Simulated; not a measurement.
Runs of the program on ZnNi. Symmetry: P4/mmm, No. 123, tetragonal system. Conventional cell: a = 2.754 Å, b = 2.754 Å, c = 3.214 Å, α = 90.00°, β = 90.00°, γ = 90.00°. Around Zn (site symmetry 4/mmm) lie 8 Ni at 2.52 Å and 4 Zn at 2.75 Å. Ni (site symmetry 4/mmm) has 8 Zn at 2.52 Å and 4 Ni at 2.75 Å as nearest neighbours.

| task | level | potentials or basis | U | cell | cutoff (eV) | smearing | driver | conventional | hubbard projectors | double counting | broadening | gap on the mesh (eV) | pressure (GPa) | moment (μB) |
| --- | --- | --- | --- | --- | --- | --- | --- | --- | --- | --- | --- | --- | --- | --- |
| projected density of states | PBEsol+D3(BJ)+U | PseudoDojo stringent | Ni d U = 3 eV | as given | 1415 | methfessel-paxton 0.05 eV | chain | yes | ortho-atomic (the default) | fll (the default) | - | none | -15.2 | 0.00 |
| single point | LDA | built-in PAW | - | as given | 420 | gaussian 0.05 eV | - | - | - | - | - | none | -14.9 | 0.00 |
| relaxation of cell and atoms | PBEsol+D3(BJ)+U | built-in PAW | Ni d U = 2 eV | relaxed | 420 | fermi-dirac 0.05 eV | - | - | ortho-atomic | fll (the default) | - | none | 0.0 | 0.00 |
| electron localisation function | r2SCAN+U | built-in PAW | Ni d U = 8 eV | as given | 500 | cold 0.05 eV | - | - | all-electron-ortho-atomic | fll (the default) | - | none | (a) | (b) |
| optical spectrum | PBEsol+D3(BJ)+U | built-in PAW | Ni d U = 3 eV | as given | 420 | gaussian 0.05 eV | - | - | ortho-atomic (the default) | fll (the default) | 0.05 eV | none | - | 0.00 |
| atomic charges | PBEsol+D4+U | JTH PAW | Ni d U = 7 eV | as given | 2400 | cold 0.01 eV | - | - | all-electron-atomic | fll | - | none | -13.7 | 0.00 |
| ladder of functionals | LDA+U | built-in PAW accurate | Ni d U = 3.5 eV | as given | 1080 | cold 0.05 eV | chain | yes | all-electron-atomic | fll | - | none | -16.3 | 0.00 |
| single point | LDA | built-in PAW | - | as given | 420 | gaussian 0.1 eV | - | - | - | - | - | none | -14.9 | 0.00 |

Alike in all rows: spin collinear, ferromagnetic start; k mesh 10 × 10 × 8.

**Question.** Estimate the missing entries.

**Answer.** (a) -9.1; (b) 0.01.

Caveats: the magnetic or orbital state may not be the lowest (some runs); the U is typed as a test and isn't derived for this compound (some runs); the PAW data sets come from PBE, with cores solved anew for the run's functional, which leaves a small shift of forces and pressure (some runs); pairwise dispersion overbinds metals, which lowers pressure and volume (some runs); the plane-wave basis is chosen anew once the cell has moved, so the energies of steps on either side of that aren't comparable (some runs).

A k mesh can miss the band edges.

A gap of «none» marks a metal or a gap under the smearing width.

Not every run made on this cell is shown here.

Run times: 8 timed runs behind this (inputs of 2 atoms) took 6.3 s to 2.5 min of wall time each (median 66 s), on 1 to 2 threads of various Arm Neoverse and Intel Xeon processors. Among them: LDA single point (2 runs), 6.3 to 7.5 s each on one thread; PBEsol+D3(BJ)+U cell relaxation, 86 s on one thread. Launch command of the longest: `dft run input.yaml --threads 1 --pin off --max-ram 2560MiB --backend cpu --events-out ev --progress --plain --runs-dir out`. The times give a sense of scale, and aren't a controlled comparison. The hosts were shared, and the program was a development build.
